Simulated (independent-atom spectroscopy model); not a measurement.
## Photoelectron survey of Co₂P

Material: Co₂P, density 7.543 g/cm³ (from a cell in the Crystallography Open Database). Simulated without chemical shifts from Dirac-Slater cross sections, dipole angular factors and TPP-2M paths; analyser transmission is flat. The TPP-2M gap parameter is set to 0, which shortens the paths if the solid is an insulator. The tabulated P 2p energy lies about 5 eV above that of elemental phosphorus, near the values of phosphates. Listed are full shells bound by more than 14 eV, with kinetic energy above 150 eV and area above 1 % of the strongest (a doublet is listed only if both partners pass the cuts on binding and kinetic energy, and then whole if its stronger partner passes 1 %); Auger lines and the 2s levels of N, O and F are left out, and shallow levels are bands in real solids.

Input settings:

```yaml
task: "xps"
elements: ["Co", "P"]
counts: [2, 1]
density: 7.543   # g/cm^3
photon_energy: 1253.6   # eV
source_analyser_angle: 45   # deg
valence_electrons: 23
tpp_gap_parameter: 0.0   # eV
```

Conditions: photon energy 1253.6 eV, 45° between source and analyser.

| binding energy (eV) | assignment | relative intensity |
| --- | --- | --- |
| 58.9 | Co 3p3/2 | 19.1 |
| 59.9 | Co 3p1/2 | 9.9 |
| 101.0 | Co 3s | 10.2 |
| 135.3 | P 2p3/2 | 6.7 |
| 136.2 | P 2p1/2 | 3.4 |
| 189.3 | P 2s | 7.3 |
| 778.1 | Co 2p3/2 | 100.0 |
| 793.2 | Co 2p1/2 | 50.5 |
| 925.1 | Co 2s | 24.4 |

Problem. How do the shares of the listed intensity compare with the atomic fractions?

Solution. Co: 92.5 % of the intensity, 66.7 % of the atoms; P: 7.5 % of the intensity, 33.3 % of the atoms. Subshell cross sections and mean free paths differ from peak to peak.
